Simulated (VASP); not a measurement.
# NiH (Fm-3m) in VASP: single point with PBE

Aim: the single point of NiH with PBE.

Everything below comes from runs of VASP 6.6.1. Logs are shortened: lines on timing, memory, paths and dates and some standing lists are left out, and cuts for length are marked.

## 1. The structure

Symmetry: Fm-3m, No. 225, cubic system. Conventional cell: a = 3.677 Å, b = 3.677 Å, c = 3.677 Å, α = 90.00°, β = 90.00°, γ = 90.00°. Ni (site symmetry m-3m) has 6 H at 1.84 Å as nearest neighbours. H (site symmetry m-3m) is surrounded by 6 Ni at 1.84 Å.

The cell comes from a database or a generator and needn't be the stable form of this composition.

## 2. Single point, PBE

Input file INCAR:

```
ALGO = Normal
EDIFF = 1E-7
ENCUT = 520
GGA = PE
ISIF = 2
ISMEAR = 0
LASPH = True
LCHARG = False
LREAL = False
LWAVE = False
NBANDS = 12
NELM = 100
PREC = Accurate
SIGMA = 0.15
```

Input file KPOINTS:

```
k-points
0
Gamma
  22 22 22
```

Input file POSCAR:

```
NiH
1.0
    0.0000000000      1.8386712457      1.8386712457
    1.8386712457      0.0000000000      1.8386712457
    1.8386712457      1.8386712457      0.0000000000
Ni H
1 1
Direct
    0.0000000000      0.0000000000      0.0000000000
    0.5000000000      0.5000000000      0.5000000000
```

Potentials or basis: VASP PAW PBE potentials, release 64 (Ni, H).

Run with:

```bash
> cat potpaw_PBE.64/Ni/POTCAR potpaw_PBE.64/H/POTCAR > POTCAR
> mpirun -np 1 vasp_std > vasp.out
```

OUTCAR:

```text
EDIFF = 1E-7
   ENCUT = 520
   GGA = PE
   ISIF = 2
   ISMEAR = 0
   LASPH = True
   LREAL = False
   NELM = 100
   PREC = Accurate

 ion  position               nearest neighbor table
   1  0.000  0.000  0.000-   2 1.84   2 1.84   2 1.84   2 1.84   2 1.84   2 1.84
   2  0.500  0.500  0.500-   1 1.84   1 1.84   1 1.84   1 1.84   1 1.84   1 1.84

  LATTYP: Found a face centered cubic cell.
 ALAT       =     3.6773424914

  Lattice vectors:

 A1 = (   0.0000000000,   1.8386712457,   1.8386712457)
 A2 = (   1.8386712457,   0.0000000000,   1.8386712457)
 A3 = (   1.8386712457,   1.8386712457,   0.0000000000)

Analysis of symmetry for initial positions (statically):
=====================================================================
 Subroutine PRICEL returns:
 Original cell was already a primitive cell.

 Routine SETGRP: Setting up the symmetry group for a
 face centered cubic supercell.

 Subroutine GETGRP returns: Found 48 space group operations
 (whereof 48 operations were pure point group operations)
 out of a pool of 48 trial point group operations.

The static configuration has the point symmetry O_h .

Analysis of symmetry for dynamics (positions and initial velocities):
=====================================================================
 Subroutine PRICEL returns:
 Original cell was already a primitive cell.

 Routine SETGRP: Setting up the symmetry group for a
 face centered cubic supercell.

 Subroutine GETGRP returns: Found 48 space group operations
 (whereof 48 operations were pure point group operations)
 out of a pool of 48 trial point group operations.

The dynamic configuration has the point symmetry O_h .

 Subroutine INISYM returns: Found 48 space group operations
 (whereof 48 operations are pure point group operations),
 and found     1 'primitive' translations

----------------------------------------------------------------------------------------

                                     Primitive cell

  volume of cell :      12.4320

  direct lattice vectors                    reciprocal lattice vectors
     0.000000000  1.838671246  1.838671246    -0.271935508  0.271935508  0.271935508
     1.838671246  0.000000000  1.838671246     0.271935508 -0.271935508  0.271935508
     1.838671246  1.838671246  0.000000000     0.271935508  0.271935508 -0.271935508

  length of vectors
     2.600273812  2.600273812  2.600273812     0.471006117  0.471006117  0.471006117

[... 83 lines left out ...]
   NSW    =      0    number of steps for IOM
   IBRION =     -1    ionic relax: 0-MD 1-quasi-New 2-CG
   NFREE  =      0    steps in history (QN), initial steepest desc. (CG)
   ISIF   =      2    stress and relaxation
   ISYM   =      2    0-nonsym 1-usesym 2-fastsym
   POTIM  = 0.5000    time-step for ionic-motion
   TEBEG  =    0.0;   TEEND  =   0.0 temperature during run
   PSTRESS=    0.0 pullay stress
   NELECT =      11.0000    total number of electrons
   NUPDOWN=      -1.0000    fix difference up-down
   EMIN   =  10.00;   EMAX   =-10.00  energy-range for DOS
   EFERMI =   0.00;   METHOD = LEGACY
   ISMEAR =     0;   SIGMA  =   0.15  broadening in eV -4-tet -1-fermi 0-gaus
   EFERMI_NEDOS =   21; number of points for ismear=-14 and -15
   IALGO  =     38    algorithm
   IMIX   =      4    mixing-type and parameters
     AMIX     =   0.40;   BMIX     =  1.00
     AMIX_MAG =   1.60;   BMIX_MAG =  1.00
  volume/ion in A,a.u.               =       6.22        41.95
  Fermi-wavevector in a.u.,A,eV,Ry     =   1.571659  2.970005 33.607912  2.470112
  Thomas-Fermi vector in A             =   2.673210
   LORBIT       =      0    0 simple, 1 ext, 2 COOP (PROOUT), +10 PAW based schemes
   GGA     = PE    functional components
   LHFCALC =     F    Hartree Fock is set to
   AEXX    =    0.0000 exact exchange contribution
   IVDW    =     0    specifies the selected vdW correction
   LEPSILON=     F    determine dielectric tensor
   LRPA    =     F    only Hartree local field effects (RPA)
 non-spin polarized calculation
 Gauss-broadening in eV      SIGMA  =   0.15
  energy-cutoff  :      520.00
  volume of cell :       12.43
 maximum number of plane-waves:       344
   NGX =  9   NGY =  9   NGZ =  9

 number of electron      11.0000008 magnetization

 Free energy of the ion-electron system (eV)
  ---------------------------------------------------
  ext. energy  EPLUGINS =         0.00000000
  ---------------------------------------------------
  free energy    TOTEN  =        -8.93549142 eV

  energy without entropy =       -8.92677092  energy(sigma->0) =       -8.93113117

 E-fermi :   9.5636     XC(G=0): -13.3206

 val. band max:        9.5594644286   @ k =  -0.3182   0.1818   0.0000
 cond. band min:       9.5687030101   @ k =   0.5000   0.2273   0.0909
 fundamental gap:      0.0092385815
 Fermi energy:         9.5636180188

 k-point     1 :       0.0000    0.0000    0.0000
  band No.  band energies     occupation
      1      -2.9682      2.00000
      2       7.4812      2.00000
      3       7.4812      2.00000
      4       7.4812      2.00000
      5       8.3424      2.00000
      6       8.3424      2.00000
      7      24.4669      0.00000
      8      30.8413      0.00000
      9      30.9354      0.00000
     10      30.9354      0.00000
     11      30.9354      0.00000
     12      36.0751      0.00000
[... 331 lines left out ...]
 k-point    24 :      -0.4545    0.0455    0.0000
  band No.  band energies     occupation
      1       2.8374      2.00000
      2       4.8019      2.00000
      3       7.2484      2.00000
      4       7.2692      2.00000
      5       9.0315      2.00000
      6       9.1068      1.99998
      7      13.4881      0.00000
      8      22.2867      0.00000
      9      29.2009      0.00000
     10      29.9962      0.00000
     11      32.3834      0.00000
     12      32.9856      0.00000

 [... further k-points ...]
[... 5 lines left out ...]
  --------------------------------------------------------------------------------------
  -------------------------------------------------------------------------------------
  Total        0.6090460      0.6090460      0.6090460     -0.0000000     -0.0000000      0.0000000
  in kB       78.4907423     78.4907423     78.4907423     -0.0000000     -0.0000000      0.0000000
  external PRESSURE =      78.4907423 kB  Pullay stress =       0.0000000 kB

 VOLUME and BASIS-vectors are now :
 -----------------------------------------------------------------------------
  energy-cutoff  :      520.00
  volume of cell :       12.43
      direct lattice vectors                 reciprocal lattice vectors
     0.000000000  1.838671246  1.838671246    -0.271935508  0.271935508  0.271935508
     1.838671246  0.000000000  1.838671246     0.271935508 -0.271935508  0.271935508
     1.838671246  1.838671246  0.000000000     0.271935508  0.271935508 -0.271935508

 POSITION                                       TOTAL-FORCE (eV/Angst)
 -----------------------------------------------------------------------------------
      0.00000      0.00000      0.00000         0.000000      0.000000     -0.000000
      1.83867      1.83867      1.83867        -0.000000     -0.000000      0.000000
 -----------------------------------------------------------------------------------
    total drift:                                0.000000     -0.000000     -0.000000

  FREE ENERGIE OF THE ION-ELECTRON SYSTEM (eV)
  ---------------------------------------------------
  free  energy   TOTEN  =        -8.9354914239 eV

  energy  without entropy=       -8.9267709231  energy(sigma->0) =       -8.93113117
```

Run time: 41 s. Hardware: 1 thread of Intel Xeon Platinum 8488C (Sapphire Rapids), shared host; peak memory 0.16 GiB.

Results:

* Free energy: -8.9355 eV
* Pressure: 7.8 GPa
* Band gap on the k mesh: none (metal or under the smearing width)

Levels at points of the mesh, in eV from the Fermi level:
```csv
k point,band 2,band 3,band 4,band 5,band 6,band 7,band 8,band 9,band 10,band 11
"(0.00, 0.00, 0.00)",-2.08,-2.08,-2.08,-1.22,-1.22,14.90,21.28,21.37,21.37,21.37
"(0.50, 0.00, 0.00)",-4.96,-2.32,-2.32,-0.50,-0.50,3.84,12.83,20.90,20.90,22.17
"(0.50, 0.50, 0.00)",-3.74,-0.58,-0.28,-0.28,0.38,3.77,11.04,11.04,14.37,17.10
```

Spin polarisation is off, so any magnetic state and its effect on volume and gap are missing.
